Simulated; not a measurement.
**Relaxing InP$_{3}$**

These are results of DFT r2SCAN, scalar-relativistic, plane waves, PAW, not measurements. Settings: 500 eV cutoff, 6×6×6 k-mesh, Gaussian smearing of 0.10 eV, no spin polarisation.

What was changed: biaxial strain in the a-b plane, c and atoms relaxed: -2.0 %.

Command:

```bash
dft run input.yaml --threads 2 --pin off --max-ram 5120MiB --backend cpu --events-out ev --progress --plain --runs-dir out
```

Input:

```yaml
crystal:
  lattice:
    - [3.6666689835, 2.1169523246, 3.3018669374]
    - [-3.6666689835, 2.1169523246, 3.3018669374]
    - [0.0, -4.3808687949, 3.3960912341]
  atoms:
    - { symbol: In, position: [0.2702519987, 0.2702519987, 0.2702519987] }
    - { symbol: In, position: [0.7297480013, 0.7297480013, 0.7297480013] }
    - { symbol: P, position: [0.798289384, 0.2446976857, 0.798289384] }
    - { symbol: P, position: [0.798289384, 0.798289384, 0.2446976857] }
    - { symbol: P, position: [0.2446976857, 0.798289384, 0.798289384] }
    - { symbol: P, position: [0.201710616, 0.7553023143, 0.201710616] }
    - { symbol: P, position: [0.7553023143, 0.201710616, 0.201710616] }
    - { symbol: P, position: [0.201710616, 0.201710616, 0.7553023143] }
basis:
  ecutwfc: 500
kpoints:
  mp_grid: { grid: [6, 6, 6] }
hamiltonian:
  xc: r2scan
scf:
  occupations: { method: gaussian, width: 0.1 }
output:
  forces: true
  stress: true
  eigenvalues: true
relax:
  adjacent_minimum: "off"
  f_tol: 0.008
  max_steps: 40
  cell: { stress_tol: 0.015, fix: [a, b, gamma] }
```

F is the free energy. Steps run on the plane waves of an earlier cell, but the last one, and at times one on the way, on a freshly chosen basis, so a repeated geometry can differ a little in energy. The held parts of the cell keep their stress, so P needn't end at zero.

Steps:

```csv
step,F − F(1) (eV),largest force component (eV/Å),V (Å³/atom),P (GPa)
1,0.0000,0.552,19.850,2.62
2,-0.0441,0.209,19.873,1.92
3,-0.0552,0.043,20.014,1.31
4,-0.0561,0.010,19.993,1.36
5,-0.0561,0.008,20.008,1.35
6,-0.0561,0.003,20.000,1.37
7,-0.0563,0.003,20.000,1.37
```

Relaxed structure:

```
CELL_PARAMETERS angstrom
3.66667 2.11315 3.30430
-3.66667 2.11315 3.30430
0.00000 -4.41304 3.42427
ATOMIC_POSITIONS crystal
In 0.26597 0.26597 0.28112
In 0.73403 0.73403 0.71888
P 0.79609 0.24477 0.80212
P 0.79335 0.79335 0.24517
P 0.24477 0.79609 0.80212
P 0.20391 0.75523 0.19788
P 0.75523 0.20391 0.19788
P 0.20665 0.20665 0.75483
```

Symmetry: C2/m, No. 12, monoclinic system. The conventional cell has a = 7.844 Å, b = 7.333 Å, c = 5.586 Å, α = 90.00°, β = 95.21°, γ = 90.00°. In (site symmetry m) is surrounded by 6 P at 2.64 to 3.02 Å. P (site symmetry 1) is surrounded by 2 P at 2.20 Å. Around P (site symmetry m) lie 2 P at 2.20 Å.

The run converged. The run took 99 s on 2 threads of Intel(R) Xeon(R) Platinum 8488C (Sapphire Rapids), with other jobs on the host, peak memory 1 GiB.